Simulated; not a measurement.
**How the vibrations of TiPd3 change with volume**

All numbers below come from DFT LDA, scalar-relativistic, plane waves, PAW. Plane waves to 420 eV; Γ-centred k mesh 12×12×12; Fermi-Dirac smearing of 0.15 eV. No spin polarisation. Phonons by linear response, acoustic sum rule imposed.

Relaxed structure:
```cif
data_structure
_symmetry_space_group_name_H-M 'P 1'
_symmetry_Int_Tables_number 1
_cell_length_a 3.8340
_cell_length_b 3.8340
_cell_length_c 3.8340
_cell_angle_alpha 90.000
_cell_angle_beta 90.000
_cell_angle_gamma 90.000
_cell_volume 56.36
loop_
_atom_site_label
_atom_site_type_symbol
_atom_site_fract_x
_atom_site_fract_y
_atom_site_fract_z
_atom_site_occupancy
Ti1 Ti 0.00000 0.00000 0.00000 1
Pd1 Pd 0.00000 0.50000 0.50000 1
Pd2 Pd 0.50000 0.00000 0.50000 1
Pd3 Pd 0.50000 0.50000 0.00000 1
```

In a metal, frequencies depend on the k mesh and the smearing, soft modes most.

Cells at 0.98 and 1.02 times the equilibrium volume were relaxed in shape and atoms as far as symmetry leaves them free; γ = −d ln ν / d ln V, modes matched by rank.

(1) Give the optical frequencies at Γ (cm⁻¹) at the three volumes and the mode Grüneisen parameters.

(2) What pressures hold the two strained cells, and what bulk modulus follows?

Results:

(1)
| 0.98 V | V | 1.02 V | γ | degeneracy |
| --- | --- | --- | --- | --- |
| 152 | 146 | 139 | 2.37 | 3 |
| 169 | 158 | 146 | 3.60 | 3 |
| 236 | 225 | 215 | 2.39 | 3 |

(2) 4.79 GPa at 0.98 V and -4.25 GPa at 1.02 V, so B = −dP/d ln V ≈ 226 GPa.

Wall times, where recorded: LDA single point (2 runs, 4 atoms), 8.1 to 8.3 s each; LDA cell relaxation (4 atoms), 31 s; LDA phonon run (3 runs), 6 to 9.6 min each. They ran on one thread of Arm Neoverse V2. Launch command: `dft run input.yaml --threads 1 --pin off --max-ram 3072MiB --backend cpu --events-out ev --progress --plain --runs-dir out`. Each time covers all that its run computed. The hosts were shared with other jobs. The program was a development build.
